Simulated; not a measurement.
Crystal: GeSe.

```
CELL_PARAMETERS angstrom
10.79000 0.00000 0.00000
0.00000 3.82000 0.00000
0.00000 0.00000 4.38000
ATOMIC_POSITIONS crystal
Se 0.14800 0.25000 0.50300
Se 0.64800 0.25000 0.99700
Se 0.35200 0.75000 0.00300
Se 0.85200 0.75000 0.49700
Ge 0.87900 0.25000 0.10600
Ge 0.37900 0.25000 0.39400
Ge 0.62100 0.75000 0.60600
Ge 0.12100 0.75000 0.89400
```

- Program: an electronic-structure code
- Task: relaxation of cell and atoms
- Functional: PBEsol
- Potentials or basis: built-in PAW
- Cutoff: 420 eV (not typed: the program's choice for these potentials)
- k mesh: 3 × 7 × 6
- Occupations: fermi-dirac, width 0.05 eV
- Spin: no spin polarisation

At the start: volume 22.57 Å³/atom.

How do energy, volume and symmetry change on relaxing?

It ends after 7 steps and the volume is 22.04 Å³/atom (-2.3 %); space group Pnma (No. 62, to 0.05 Å).

Step by step:
| step | energy change (eV) | largest force (eV/Å) | volume (Å³) |
| --- | --- | --- | --- |
| 1 | 0.0000 | 0.2004 | 180.53 |
| 2 | -0.0015 | 0.0943 | 172.28 |
| 3 | -0.0259 | 0.0439 | 176.82 |
| 4 | -0.0283 | 0.0360 | 176.30 |
| 5 | -0.0289 | 0.0232 | 176.15 |
| 6 | -0.0295 | 0.0021 | 176.32 |
| 7 | -0.0289 | 0.0021 | 176.32 |

Final structure:
```
Se Ge
1.0
    10.74372    0.00000    0.00000
     0.00000    3.85844    0.00000
     0.00000    0.00000    4.25339
Se Ge
4 4
Cartesian
  1.5454 0.9646 2.0996
  6.9173 0.9646 4.2805
  3.8265 2.8938 -0.0271
  9.1983 2.8938 2.1538
  9.4500 0.9646 0.4482
  4.0782 0.9646 1.6785
  6.6656 2.8938 2.5749
  1.2937 2.8938 3.8052
```

Caveat: the plane-wave basis is chosen anew once the cell has moved, so the energies of steps on either side of that aren't comparable; the PAW data sets come from PBE, with cores solved anew for the run's functional, which leaves a small shift of forces and pressure.

Time and hardware: the PBEsol cell relaxation behind this (8 atoms in its input) needed 74 s on 4 threads of Intel Xeon at 2.7 GHz, with a peak memory of 0.83 GiB. Command: `dft run input.yaml --threads 4 --pin off --max-ram 11264MiB --backend cpu --events-out ev --progress --plain --runs-dir out`. The host was shared, and the program was a development build.
